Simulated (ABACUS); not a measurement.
O: equation of state with PBEsol

Crystal: O.

```
O
1.0
     2.85140   -1.66242    0.00000
     2.85140    1.66242    0.00000
    -2.39449    0.00000    3.64705
O
2
Direct
  0.97455 0.97455 0.84443
  0.02545 0.02545 0.15557
```

- Program: ABACUS 3.10.1
- Task: equation of state
- Functional: PBEsol
- Potentials or basis: unnamed-code NC PBE
- Cutoff: 1252 eV
- Density cutoff: 5007 eV
- Basis: plane waves
- k mesh: 8 × 8 × 6
- Occupations: fermi-dirac, width 0.05 eV
- Spin: no spin polarisation
- Radial cutoff of the potentials (pseudo_rcut): 10 bohr
- SCF threshold on the density: 1e-08
- Max SCF steps: 100
- Eigensolver: dav
- Mixing: broyden
- Mixing share: 0.7
- Symmetry key: 1
- Bands: 10

The equilibrium volume is 16.24 Å³/atom (rough: see the caveat) and the bulk modulus at fixed shape and positions is 61 GPa (rough).

Energy against volume, from the lowest point:
```tsv
volume (Å³/atom)	energy (meV/atom)
16.251	0.00
16.942	5.36
17.634	19.68
18.325	41.24
```

All runs of the series together: 51 s on 4 threads of Intel(R) Xeon(R) 6975P-C (Granite Rapids), on a shared host.

Caveat: spin is off for a triplet molecule; the minimum lies near or beyond the end of the volumes run; the cell was scaled at fixed shape and fractional positions, which overstates the stiffness of a crystal with free parameters, most of all of layers and chains; the potentials were made for another functional, which shifts forces and pressure.
